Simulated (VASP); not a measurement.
Wanted: the native input for a VASP 6.6.1 run.

| Property | Result |
| --- | --- |
| Task | Born charges and dielectric tensor |
| Functional | PBEsol |
| Potentials or basis | VASP PAW PBE potentials, release 64 (Zr_sv, Pb_d, O) |
| Cutoff | 600 eV |
| k mesh | 6 × 6 × 6 |
| Occupations | gaussian, width 0.02 eV |
| Spin | no spin polarisation |
| Further INCAR settings | ALGO = Fast; EDIFF = 1e-08; IBRION = 8; NSW = 1 |

The structure of ZrPbO3 lies in POSCAR:

```
ZrPbO3
1.0
    4.1172500000      0.0000000000      0.0000000000
    0.0000000000      2.9310000000      2.9962600000
    0.0000000000     -2.9310000000      2.9962600000
Zr Pb O
1 1 3
Direct
    0.5000000000      0.5079900000      0.5079900000
    0.0000000000      0.9507700000      0.9507700000
    0.5000000000      0.0288800000      0.5617800000
    0.5000000000      0.5617800000      0.0288800000
    0.0000000000      0.5575800000      0.5575800000
```

The cell comes from a database or a generator and needn't be the stable form of this composition.

The input as run:

INCAR

```
SYSTEM = ZrPbO3
  PREC = Accurate
  ENCUT = 600
  EDIFF = 1E-8
  ISMEAR = 0
  SIGMA = 0.02
  LREAL = .FALSE.
  LASPH = .TRUE.
  NELM = 80
  ALGO = Fast
  ISIF = 2
  LWAVE = .FALSE.
  LCHARG = .FALSE.
  GGA = PS
  LEPSILON = .TRUE.
  IBRION = 8
  NSW = 1
```

KPOINTS

```
Automatic mesh
0
G
  6 6 6
  0 0 0
```

Potentials or basis: VASP PAW PBE potentials, release 64 (Zr_sv, Pb_d, O).

Launch:

```console
$ cat potpaw_PBE.64/Zr_sv/POTCAR potpaw_PBE.64/Pb_d/POTCAR potpaw_PBE.64/O/POTCAR > POTCAR
$ mpirun -np 1 vasp_std > vasp.out
```

Results of the run:

The band gap on the k mesh is 2.58 eV, indirect (least direct gap 2.83 eV) and the electronic dielectric tensor (diagonal) is 6.33, 6.19, 5.86. The born charges (mean of the diagonal) is Zr +5.72; Pb +3.43; O -3.06, -3.03 e, the highest phonon frequency at Γ, LO-TO splitting left out is 558 cm⁻¹ and the most unstable mode is 71i cm⁻¹.

Caveat: some modes are imaginary; spin-orbit coupling is left out, which as a rule narrows the gap of such compounds by several tenths of an eV.

Run time: 64 min on 1 thread of Intel(R) Xeon(R) 6975P-C (Granite Rapids), on a shared host, peak memory 0.75 GiB.
